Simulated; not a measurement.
**MnNi3: the effect of fixed moment**

MnNi3:

```
Ni Mn
1.0
     3.59300    0.00000    0.00000
     0.00000    3.59300    0.00000
     0.00000    0.00000    3.59300
Ni Mn
3 1
Direct
  0.50000 0.50000 0.00000
  0.50000 0.00000 0.50000
  0.00000 0.50000 0.50000
  0.00000 0.00000 0.00000
```

Alike in all runs:

```yaml
Program: an electronic-structure code
Task: single point
Functional: PBE
Potentials_or_basis: built-in PAW
Cutoff: "420 eV (not typed: the program's choice for these potentials)"
k_mesh: 6 × 6 × 6
Occupations: fermi-dirac, width 0.05 eV
```

| fixed moment | spin | starting moments | energy over the lowest run (meV/atom) | pressure (GPa) |
| --- | --- | --- | --- | --- |
| 0 | collinear spin, program default start | - | 287.3 | -13.3 |
| 1.8 | collinear spin, ferromagnetic start | [0.2571428571, 0.2571428571, 0.2571428571, 1.0285714286] μB | 155.6 | -8.7 |
| 3.5 | collinear spin, ferromagnetic start | [0.5, 0.5, 0.5, 2.0] μB | 26.8 | -5.8 |
| 5.2 | collinear spin, ferromagnetic start | [0.7428571429, 0.7428571429, 0.7428571429, 2.9714285714] μB | 0.0 | -3.0 |
| 7 | collinear spin, ferromagnetic start | [1.0, 1.0, 1.0, 4.0] μB | 167.2 | 4.7 |
| 8.8 | collinear spin, ferromagnetic start | [1.2571428571, 1.2571428571, 1.2571428571, 5.0285714286] μB | ? | ? |
| 10.5 | collinear spin, ferromagnetic start | [1.5, 1.5, 1.5, 6.0] μB | 1610.2 | 31.6 |
| 14 | collinear spin, ferromagnetic start | [2.0, 2.0, 2.0, 8.0] μB | 4847.8 | 79.8 |

Q: What does the run with fixed moment 8.8 give?

A: Energy over the lowest run 703.0 meV/atom; pressure 16.7 GPa.

Worked out: A parabola through the other rows of the energy over the lowest run, of slope 469 meV/atom per unit of fixed moment there, gives 965.7 meV/atom, against the run's 703.0. A parabola through the other rows of the pressure, of slope 8.32 GPa per unit of fixed moment there, gives 19.2 GPa, against the run's 16.7.

Caveats: the total moment is fixed, so each spin has its own Fermi level; the thresholds are loose for stress; the pressure on the cell as given is tens of GPa (some runs).

Run times: 8 timed runs behind this (PBE single point; inputs of 4 atoms) needed 3.1 to 5.7 s of wall time each (median 3.9 s), on 2 threads of Arm Neoverse V1. Launch command: `dft run input.yaml --threads 2 --pin off --max-ram 5632MiB --backend cpu --events-out ev --progress --plain --runs-dir out`. The hosts were shared, and the program was a development build.
